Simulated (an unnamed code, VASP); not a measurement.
**ZrN in VASP and in the unnamed code**

```
CELL_PARAMETERS angstrom
0.00000 2.30000 2.30000
2.30000 0.00000 2.30000
2.30000 2.30000 0.00000
ATOMIC_POSITIONS crystal
Zr 0.50000 0.50000 0.50000
N 0.00000 0.00000 0.00000
```

Alike in both runs: task relaxation of cell and atoms; functional RPBE; k mesh 10 × 10 × 10; occupations fermi-dirac, width 0.05 eV; no spin polarisation.

```csv
,VASP,unnamed code
version,VASP 6.6.1,unnamed code
potentials or method,"VASP PAW PBE potentials, release 64 (Zr_sv, N)",unnamed-code PAW
plane-wave cutoff (eV),600,420
valence electrons in the cell,17,17
```

The unnamed code gave:

| Item | Value |
| --- | --- |
| relaxed volume (Å³/atom) | 12.32 |
| relaxed cell length with the largest relative difference (Å) | 3.266 |
| energy change over the relaxation (meV/atom) | -1 |

**Question.** Which values does VASP return?

**Answer.** Relaxed volume (Å³/atom): 12.32; relaxed cell length with the largest relative difference (Å): 3.267; energy change over the relaxation (meV/atom): -1.

Caveats: the PAW data sets were made with another functional, which shifts forces and pressure a little (VASP); the plane-wave basis is chosen anew once the cell has moved, so the energies of steps on either side of that aren't comparable (unnamed code); the pressure holds a Pulay correction of +0.3 GPa for the finite cutoff (unnamed code); the PAW data sets come from PBE, with cores solved anew for the run's functional, which leaves a small shift of forces and pressure (unnamed code). RPBE and its kin give volumes clearly too large for solids. Zero-point motion and thermal expansion aren't in these numbers.

Time and hardware:

|  | VASP | unnamed code |
| --- | --- | --- |
| wall time | not given | 2.4 s |
| run on | 1 core | 2 threads |
| processor | Intel Xeon 6975P-C (Granite Rapids) | Arm Neoverse V1 |
| launch command | `mpirun -np 1 vasp_std > vasp.out` | `dft run input.yaml --threads 2 --pin off --max-ram 5632MiB --backend cpu --events-out ev --progress --plain --runs-dir out` |

Each time is that of a single run on a host shared with other jobs, which can slow it. The unnamed code's time covers its whole relaxation, of 4 steps. The unnamed code was a development build.
